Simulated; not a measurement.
**Energy ranking of Au2S structures**

All numbers below come from DFT PBE, scalar-relativistic, plane waves, PAW. All cells share a 420 eV cutoff and Γ-centred k meshes spaced at most 0.3 Å⁻¹ (0.19 for metals, 2π included).

All energies are static (0 K, no zero-point motion). Larger cells and other orderings weren't all tried, so the list isn't exhaustive. The k mesh leaves about 4 meV/atom of noise in metals. Spin–orbit coupling is left out. No run is spin-polarised.

| # | started from | space group | atoms | V (Å³/atom) | ΔE (meV/atom) | gap on mesh (eV) |
| --- | --- | --- | --- | --- | --- | --- |
| 1 | database cell | Pn-3m (No. 224) | 6 | 25.2 | 0 | 1.98 |
| 2 | Cu2Sb type | P4/nmm (No. 129) | 6 | 18.5 | 408 | 0.00 |
| 3 | rutile type | P4_2/mnm (No. 136) | 6 | 21.6 | 433 | 0.00 |
| 4 | sites of a reported BeCl2 cell, changed | Ibam (No. 72) | 6 | 23.0 | 499 | 0.00 |

The lowest structure: Space group Pn-3m (No. 224), cubic, a = 5.327 Å. Around S lie 4 Au at 2.31 Å; Au has 2 S at 2.31 Å. Its energy against the elements is -0.093 eV/atom. Energies over the elements count from the lowest elemental structures computed at the same level, with no empirical corrections.

Space group Pn-3m:1 (No. 224). a = 5.327 Å, b = 5.327 Å, c = 5.327 Å, α = 90.00°, β = 90.00°, γ = 90.00°
```json
{"atom": "S", "site": "2a", "symmetry": "-43m", "x": "0.0000", "y": "0.0000", "z": "0.0000"}
{"atom": "Au", "site": "4b", "symmetry": ".-3m", "x": "0.2500", "y": "0.2500", "z": "0.2500"}
```

The second: Space group P4/nmm (No. 129), tetragonal, a = 3.847 Å, c = 7.513 Å. Around S lie 1 Au at 2.48 Å and 4 Au at 2.73 Å; Au on Wyckoff site a (2 atoms of the primitive cell) is coordinated by 4 Au at 2.72 Å, 4 Au at 3.07 Å and 4 S at 3.27 Å; around Au on Wyckoff site c (2 atoms of the primitive cell) lie 1 S at 2.48 Å, 4 S at 2.73 Å and 4 Au at 3.07 Å.

(1) Which structure would take over first under pressure, if all were incompressible?

## Answers

(1) Number 2, P4/nmm (No. 129), has the least ΔE/ΔV: 408 meV/atom over 25.19 − 18.54 Å³/atom, about 9.8 GPa. This crude estimate ignores compression.

Timing: 9 of the runs behind this took 5.2 s to 10 min of wall time each (median 25 s), on 1 to 10 threads of various AMD EPYC, Arm Neoverse and Intel Xeon processors (where recorded). Launch command of the longest: `dft run input.yaml --threads 1 --pin off --max-ram 2560MiB --backend cpu --events-out ev --progress --plain --runs-dir out`. Some hosts were shared with other jobs. The program was a development build.
